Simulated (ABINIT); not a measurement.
# NbTe2 (P-3m1) in ABINIT: single point with PBEsol

Aim: the single point of NbTe2 with PBEsol.

Everything below comes from runs of ABINIT 10.8.3 (patched build). Logs are shortened: lines on timing, memory, paths and dates and some standing lists are left out, and cuts for length are marked. The log counts tension as positive stress, the text compression.

### Step 1. The structure

The structure is trigonal, space group P-3m1 (No. 164). Conventional cell: a = 3.720 Å, b = 3.720 Å, c = 7.148 Å, α = 90.00°, β = 90.00°, γ = 120.00°. Te (site symmetry 3m) is surrounded by 3 Nb at 2.81 Å. Nb (site symmetry -3m) is surrounded by 6 Te at 2.81 Å.

Measurements of this composition are mostly on another form, of space group No. 12.

### Step 2. Single point, PBEsol

Input file run.abi:

```
# Pseudopotentials
pp_dirpath "./"
pseudos "Te.upf, Nb.upf"

# Structure
acell 3.7204640793 3.7204640792 7.1482664684 Angstrom
rprim
     1.0000000000     0.0000000000     0.0000000000
    -0.5000000000     0.8660254038     0.0000000000
     0.0000000000     0.0000000000     1.0000000000
ntypat 2
znucl 52 41
natom 3
typat 1 1 2
xred
     0.3333333333     0.6666666667     0.2543677700
     0.6666666667     0.3333333333     0.7456322300
     0.0000000000     0.0000000000     0.0000000000

# Plane-wave basis
ecut 37.0

# k points
kptopt 1
ngkpt 6 6 3
nshiftk 1
shiftk 0.0 0.0 0.0

# Exchange and correlation
ixc -116133

# Bands and occupations
nband 27
occopt 3
tsmear 0.05 eV

# SCF cycle
nstep 100
tolvrs 1.0e-10

# Output
iomode 3
prtwf 0
prtden 0
prteig 0
prtebands 0
enunit 2
```

Potentials or basis: PseudoDojo NC SR PBEsol v0.4.1 standard.

Run with:

```console
abinit run.abi > log 2>&1
```

run.abo:

```text
.Version 10.8.3 of ABINIT
 Symmetries : space group P-3 m 1 (#164); Bravais hP (primitive hexag.)
================================================================================
 Values of the parameters that define the memory need of the present run
     intxc =       0    ionmov =       0      iscf =       7    lmnmax =       6
     lnmax =       6     mgfft =      75  mpssoang =       3    mqgrid =    3699
     natom =       3  nloc_mem =       1    nspden =       1   nspinor =       1
    nsppol =       1      nsym =      12    n1xccc =    2501    ntypat =       2
    occopt =       3   xclevel =       2
       mpw =        6241          nfft =      120000          nkpt =          17
================================================================================
================================================================================

--------------------------------------------------------------------------------
------------- Echo of variables that govern the present computation ------------
--------------------------------------------------------------------------------
 -outvars: echo values of preprocessed input variables --------
            acell      7.0306581712E+00  7.0306581710E+00  1.3508265900E+01 Bohr
              amu      1.27600000E+02  9.29063800E+01
             ecut      3.70000000E+01 Hartree
           enunit           2
              ixc     -116133
         kptrlatt        6    0    0      0    6    0      0    0    3
          kptrlen      4.05247977E+01
            natom           3
            nband          27
            ngfft          40      40      75
             nkpt          17
            nstep         100
             nsym          12
           ntypat           2
           occopt           3
           prtden           0
        prtebands           0
           prteig           0
            prtwf           0
            rprim      1.0000000000E+00  0.0000000000E+00  0.0000000000E+00
                      -5.0000000000E-01  8.6602540380E-01  0.0000000000E+00
                       0.0000000000E+00  0.0000000000E+00  1.0000000000E+00
          spgroup         164
           tolvrs      1.00000000E-10
           tsmear      1.83746611E-03 Hartree
            typat      1  1  2
           xangst      3.3332834138E-11  2.1480109377E+00  1.8182886009E+00
                       1.8602320397E+00  1.0740054688E+00  5.3299778675E+00
                       0.0000000000E+00  0.0000000000E+00  0.0000000000E+00
            xcart      6.2989927521E-11  4.0591523877E+00  3.4360674736E+00
                       3.5153290856E+00  2.0295761938E+00  1.0072198427E+01
                       0.0000000000E+00  0.0000000000E+00  0.0000000000E+00
             xred      3.3333333333E-01  6.6666666667E-01  2.5436777000E-01
                       6.6666666667E-01  3.3333333333E-01  7.4563223000E-01
                       0.0000000000E+00  0.0000000000E+00  0.0000000000E+00
            znucl       52.00000   41.00000

[... 126 lines left out ...]
 frms,max,avg= 9.1946876E-04 1.9504878E-03   0.000E+00  0.000E+00  0.000E+00 h/b

 cartesian forces (eV/Angstrom) at end:
    1     -0.00000000000000    -0.00000000000000    -0.10029811446825
    2      0.00000000000000     0.00000000000000     0.10029811446825
    3     -0.00000000000000     0.00000000000000    -0.00000000000000
 frms,max,avg= 4.7280985E-02 1.0029811E-01   0.000E+00  0.000E+00  0.000E+00 e/A
 length scales=  7.030658171155  7.030658170966 13.508265900286 bohr
              =  3.720464079300  3.720464079200  7.148266468400 angstroms
 Fermi (or HOMO) energy (hartree) =   0.24366   Average Vxc (hartree)=  -0.38621
 Eigenvalues (hartree) for nkpt=  17  k points:
 kpt#   1, nband= 27, wtk=  0.00926, kpt=  0.0000  0.0000  0.0000 (reduced coord)
  -1.79146   -1.10665   -1.10665   -1.10655   -1.10655   -1.10535   -1.10535   -1.10534
  -1.10534   -1.10476   -1.10470   -0.91215   -0.91215   -0.91109   -0.21820   -0.17672
   0.04438    0.16221    0.16221    0.21804    0.22610    0.24296    0.24296    0.27716
   0.27716    0.37069    0.37069
      occupation numbers for kpt#   1
   2.00000    2.00000    2.00000    2.00000    2.00000    2.00000    2.00000    2.00000
   2.00000    2.00000    2.00000    2.00000    2.00000    2.00000    2.00000    2.00000
   2.00000    2.00000    2.00000    2.00000    1.99986    1.18848    1.18848    0.00000
   0.00000    0.00000    0.00000
 prteigrs : prtvol=0 or 1, do not print more k-points.

 Fermi (or HOMO) energy (eV) =   6.63036   Average Vxc (eV)= -10.50924
 Eigenvalues (   eV  ) for nkpt=  17  k points:
 kpt#   1, nband= 27, wtk=  0.00926, kpt=  0.0000  0.0000  0.0000 (reduced coord)
 -48.74812  -30.11344  -30.11344  -30.11075  -30.11075  -30.07811  -30.07811  -30.07794
 -30.07794  -30.06212  -30.06040  -24.82093  -24.82093  -24.79209   -5.93764   -4.80888
   1.20763    4.41399    4.41399    5.93314    6.15258    6.61129    6.61129    7.54197
   7.54197   10.08705   10.08705
 prteigrs : prtvol=0 or 1, do not print more k-points.

--- !EnergyTerms
iteration_state     : {dtset: 1, }
comment             : Components of total free energy in Hartree
kinetic             :  1.31869383078411E+02
hartree             :  6.90222335001951E+01
xc                  : -6.17314756246876E+01
Ewald energy        : -1.57740604204190E+02
psp_core            :  6.95095575877085E+00
local_psp           : -2.08547078380351E+02
non_local_psp       : -5.14781474469290E+01
internal            : -2.71654733318781E+02
'-kT*entropy'       : -8.18755873880010E-04
total_energy        : -2.71655552074655E+02
total_energy_eV     : -7.39212415336865E+03
band_energy         : -2.99646166393689E+01
...

 Cartesian components of stress tensor (hartree/bohr^3)
  sigma(1 1)=  1.33160195E-04  sigma(3 2)=  0.00000000E+00
  sigma(2 2)=  1.33160196E-04  sigma(3 1)=  0.00000000E+00
  sigma(3 3)=  8.05245370E-05  sigma(2 1)= -1.88605087E-13

-Cartesian components of stress tensor (GPa)         [Pressure= -3.4015E+00 GPa]
- sigma(1 1)=  3.91770821E+00  sigma(3 2)=  0.00000000E+00
- sigma(2 2)=  3.91770821E+00  sigma(3 1)=  0.00000000E+00
- sigma(3 3)=  2.36911367E+00  sigma(2 1)= -5.54895322E-09

== END DATASET(S) ==============================================================
================================================================================

 -outvars: echo values of variables after computation  --------
            acell      7.0306581712E+00  7.0306581710E+00  1.3508265900E+01 Bohr
           etotal     -2.7165555207E+02
            fcart     -2.5691992507E-28 -1.1341469684E-27 -1.9504877832E-03
                       3.7022001625E-28  5.9885908158E-28  1.9504877832E-03
                      -1.1330009118E-28  5.3528788678E-28 -0.0000000000E+00
            rprim      1.0000000000E+00  0.0000000000E+00  0.0000000000E+00
                      -5.0000000000E-01  8.6602540380E-01  0.0000000000E+00
                       0.0000000000E+00  0.0000000000E+00  1.0000000000E+00
           strten      1.3316019542E-04  1.3316019563E-04  8.0524536975E-05
                       0.0000000000E+00  0.0000000000E+00 -1.8860508652E-13
           xangst      3.3332834138E-11  2.1480109377E+00  1.8182886009E+00
                       1.8602320397E+00  1.0740054688E+00  5.3299778675E+00
                       0.0000000000E+00  0.0000000000E+00  0.0000000000E+00
             xred      3.3333333333E-01  6.6666666667E-01  2.5436777000E-01
                       6.6666666667E-01  3.3333333333E-01  7.4563223000E-01
                       0.0000000000E+00  0.0000000000E+00  0.0000000000E+00
 Calculation completed.
```

It took 2.6 min on 1 thread of Intel Xeon Platinum 8259CL at 2.50GHz (Skylake/Cascade Lake), shared host; peak memory 0.13 GiB.

Results:

```
Free energy                                           : -7392.1242 eV
Pressure                                              : -3.4 GPa
Largest force                                         : 0.100 eV/Å
Band gap on the k mesh                                : none (metal or under the smearing width)
Valence electrons inside the program's atomic spheres : Te 11.95; Nb 9.38
```

Forces on the atoms (eV/Å):
```
Te   0.000  0.000 -0.100
Te   0.000  0.000  0.100
Nb   0.000  0.000  0.000
```

Levels at points of the mesh, in eV from the Fermi level:
| k point | band 20 | band 21 | band 22 | band 23 | band 24 | band 25 | band 26 | band 27 |
| --- | --- | --- | --- | --- | --- | --- | --- | --- |
| (0.00, 0.00, 0.00) | -0.70 | -0.48 | -0.02 | -0.02 | 0.91 | 0.91 | 3.46 | 3.46 |
| (0.50, 0.00, 0.00) | -2.58 | -2.44 | -0.92 | -0.78 | 1.33 | 1.77 | 2.80 | 3.69 |

Caveat: this functional lacks dispersion, which binds the layers, so the pressure and a relaxed spacing across them are unreliable. The run has no spin-orbit coupling, so splittings on Te are missing.
